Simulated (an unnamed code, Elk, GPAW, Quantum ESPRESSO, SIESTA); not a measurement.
Fitting the PBEsol energy curve of ZrS

```cif
data_structure
_symmetry_space_group_name_H-M 'Fm-3m'
_symmetry_Int_Tables_number 225
_cell_length_a 5.2500
_cell_length_b 5.2500
_cell_length_c 5.2500
_cell_angle_alpha 90.000
_cell_angle_beta 90.000
_cell_angle_gamma 90.000
_cell_volume 144.70
loop_
_atom_site_label
_atom_site_type_symbol
_atom_site_symmetry_multiplicity
_atom_site_Wyckoff_symbol
_atom_site_fract_x
_atom_site_fract_y
_atom_site_fract_z
_atom_site_occupancy
Zr1 Zr 4 a 0.00000 0.00000 0.00000 1
S1 S 4 b 0.50000 0.00000 0.00000 1
```

The cell was scaled at fixed shape and fractions and run with SIESTA, files PseudoDojo sr-pbesol-0.4.1-standard, DZP (energy shift 0.003 Ry; two zetas on semicore shells); PBEsol, k mesh 9 × 9 × 9 on the cell of 2 atoms, fermi-dirac occupations of 0.05 eV, no spin polarisation, no spin-orbit coupling. Energies are those that the program minimises, any entropy of the smearing included. For a metal such a mesh isn't converged to the digits shown.

| V (Å³/atom) | energy over the lowest row (meV/atom) |
| --- | --- |
| 17.0026 | 6.51 |
| 17.3644 | 0.00 |
| 17.7261 | 0.54 |
| 18.0879 | 7.43 |
| 18.4496 | ? |
| 18.8114 | 37.68 |
| 19.1732 | 59.86 |

Q: Fit the third-order Birch-Murnaghan form, give V0, B0 and B′, and predict the energy left open.

A: With y = (V0/V)^(2/3), E = E0 + (9 V0 B0/16) [(y - 1)³ B′ + (y - 1)² (6 - 4y)]. Least squares through the rows shown give V0 = 17.5136 Å³/atom, E0 = -0.60 meV, B0 = 145.0 GPa (1 eV/Å³ = 160.218 GPa) and B′ = 4.39, with a largest miss of 0.02 meV. At V = 18.4496 the form with these constants gives 20.01 meV; the run gave 20.00 meV an atom. Other set-ups at this level, from all their volumes (Å³/atom, GPa): Elk, all-electron APW+lo, large basis: V0 17.238, B0 148.5; GPAW, PAW data sets generated for this functional: V0 17.173, B0 149.1; the unnamed code, all-electron LAPW, scalar-relativistic: V0 17.232, B0 148.4; Quantum ESPRESSO, GBRV 1.5 PBEsol: V0 17.214, B0 148.5.

Wall-clock with 2 atoms in the input: PBEsol equation of state in the unnamed code, 54 s on one thread (time covers all that its run computed). The hosts were shared, and the unnamed code was a development build. The version of Quantum ESPRESSO was 7.5.
